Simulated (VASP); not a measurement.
TiSe:

```
Se Ti
1.0
     4.17836    0.00000    0.00000
     0.00000    4.17836    0.00000
     0.00000    0.00000    5.98442
Se Ti
2 2
Direct
  0.00000 0.50000 0.76056
  0.50000 0.00000 0.23944
  0.00000 0.00000 0.00000
  0.50000 0.50000 0.00000
```

The cell comes from a database or a generator and needn't be the stable form of this composition.

* Program: VASP 6.6.1
* Task: single point
* Functional: PBE
* Potentials or basis: VASP PAW PBE potentials, release 64 (Se, Ti_sv)
* Cutoff: 520 eV
* k mesh: 7 × 7 × 5
* Occupations: fermi-dirac, width 0.05 eV
* Spin: no spin polarisation

On this cell: pressure 0.0 GPa; largest force 0.018 eV/Å; band gap on the k mesh none (metal or under the smearing width).

The same run follows on a disturbed copy (atoms moved at random, drawn with an rms of 0.05 Å):

```
Se Ti
1.0
     4.17836    0.00000    0.00000
     0.00000    4.17836    0.00000
     0.00000    0.00000    5.98442
Se Ti
2 2
Direct
  0.00299 0.50395 0.76098
  0.49274 0.99525 0.23695
  0.99838 0.99981 0.00386
  0.50082 0.50299 0.00570
```

What does the disturbed cell give?

The energy (extrapolated to zero smearing) moves by +5.2 meV/atom; pressure 0.3 GPa; largest force 0.552 eV/Å; band gap on the k mesh none (metal or under the smearing width).

Forces on the atoms (eV/Å):
```
Se  -0.081 -0.131  0.186
Se   0.220  0.294  0.412
Ti  -0.153  0.154 -0.259
Ti   0.014 -0.318 -0.340
```

Stress tensor (GPa, compression positive):
```
 0.06 -0.02  0.64
-0.02  0.44  0.90
 0.64  0.90  0.49
```

Caveats: this functional lacks dispersion, which binds the layers, so the pressure and a relaxed spacing across them are unreliable (some runs).

Timing: of two timed runs behind this (PBE single point; inputs of 4 atoms), the shorter needed 1.7 min of wall time and the longer 7.6 min, on one MPI rank of Intel Xeon Platinum 8375C (Ice Lake). Launch command: `mpirun -np 1 vasp_std > vasp.out`. The hosts were shared with other jobs, which can slow a run.
